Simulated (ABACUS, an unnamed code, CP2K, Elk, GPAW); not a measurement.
**Fitting the PBE energy curve of RuAl**

The structure is cubic, space group Pm-3m (No. 221). Conventional cell: a = 2.992 Å, b = 2.992 Å, c = 2.992 Å, α = 90.00°, β = 90.00°, γ = 90.00°. Ru (site symmetry m-3m) is surrounded by 8 Al at 2.59 Å. Al (site symmetry m-3m) has 8 Ru at 2.59 Å as nearest neighbours.

The cell was scaled at fixed shape and fractions and run with CP2K, POTENTIAL_UZH Ru GTH-PBE-q16, Al GTH-PBE-q3; TZVP-MOLOPT-PBE-GTH basis; PBE, k mesh 9 × 9 × 9 on the cell of 2 atoms, fermi-dirac occupations of 0.05 eV, no spin polarisation, no spin-orbit coupling. Energies are those that the program minimises, any entropy of the smearing included. For a metal such a mesh isn't converged to the digits shown.

| V (Å³/atom) | energy over the lowest row (meV/atom) |
| --- | --- |
| 12.5837 | 57.63 |
| 12.8514 | ? |
| 13.1192 | 12.68 |
| 13.3869 | 2.73 |
| 13.6547 | 0.00 |
| 13.9224 | 3.77 |
| 14.1901 | 13.38 |

Q: Fit the third-order Birch-Murnaghan form, give V0, B0 and B′, and predict the energy left open.

A: With y = (V0/V)^(2/3), E = E0 + (9 V0 B0/16) [(y - 1)³ B′ + (y - 1)² (6 - 4y)]. Least squares through the rows shown give V0 = 13.6286 Å³/atom, E0 = -0.03 meV, B0 = 199.8 GPa (1 eV/Å³ = 160.218 GPa) and B′ = 4.41, with a largest miss of 0.02 meV. At V = 12.8514 the form with these constants gives 30.69 meV; the run gave 30.69 meV an atom. Other set-ups at this level, from all their volumes (Å³/atom, GPa): ABACUS, PseudoDojo NC SR 0.4.1 PBE standard, plane waves: V0 13.549, B0 204; the unnamed code, unnamed-code PAW (earlier soft set): V0 13.548, B0 204; Elk, all-electron APW+lo, large basis: V0 13.550, B0 203.6; GPAW, GPAW PAW data sets (gpaw-data 1.2.1): V0 13.602, B0 202.4.

The fit describes a stiff intermetallic whose energy rises more steeply on compression than on expansion, as the positive B′ requires. The stiffness probably comes from Ru d states hybridising with Al s and p states: filling the bonding combinations resists expansion, while kinetic energy and closed-shell repulsion grow quickly as the atoms are pushed together. The omitted energy is recovered, but it lies between fitted volumes, so it tests the smoothness of the curve rather than its extrapolation or the accuracy of the functional.

The fitted volume is larger and the bulk modulus lower than in every other set-up listed. These two shifts belong together: with B′ = 4.41, compressing the fitted solid to the all-electron volume of 13.550 Å³/atom would account for essentially the whole difference in stiffness. The discrepancy is therefore mainly one of equilibrium volume, perhaps from the pseudopotentials or the local basis, and not a separate error in curvature. Uniform scaling says nothing about resistance to shear.

Wall time with 2 atoms in the input: PBE equation of state in the unnamed code, 6.4 s on one thread. Time covers all that its run computed. The hosts were shared with other jobs. The unnamed code was a development build.
